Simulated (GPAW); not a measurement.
Crystal: SiC (Moissanite 3C).

```
Si C
1.0
     0.00000    2.17900    2.17900
     2.17900    0.00000    2.17900
     2.17900    2.17900    0.00000
Si C
1 1
Direct
  0.00000 0.00000 0.00000
  0.75000 0.75000 0.75000
```

Base run:

```yaml
Program: GPAW 26.7.0
Functional: MS2
Potentials_or_basis: GPAW PAW data sets (gpaw-data 1.2.1)
Cutoff: 800 eV
Basis: pw
k_mesh: 10 × 10 × 10
Occupations: fermi-dirac, width 0.05 eV
Spin: no spin polarisation
```

Its results: band gap on the k mesh 1.67 eV, indirect (least direct gap 4.88 eV).

**Question.** The run is repeated on the same cell with these changes: functional from MS2 to vdW-DF2. What comes out?

**Answer.** Band gap on the k mesh 1.93 eV, indirect (least direct gap 5.00 eV).

Not every run made on this cell is shown here.

Timing: of two timed runs behind this (inputs of 2 atoms), the shorter took 20 s of wall time and the longer 2.1 min, on one thread of Arm Neoverse N1 or Arm Neoverse V2. The hosts were shared with other jobs, which can slow a run.
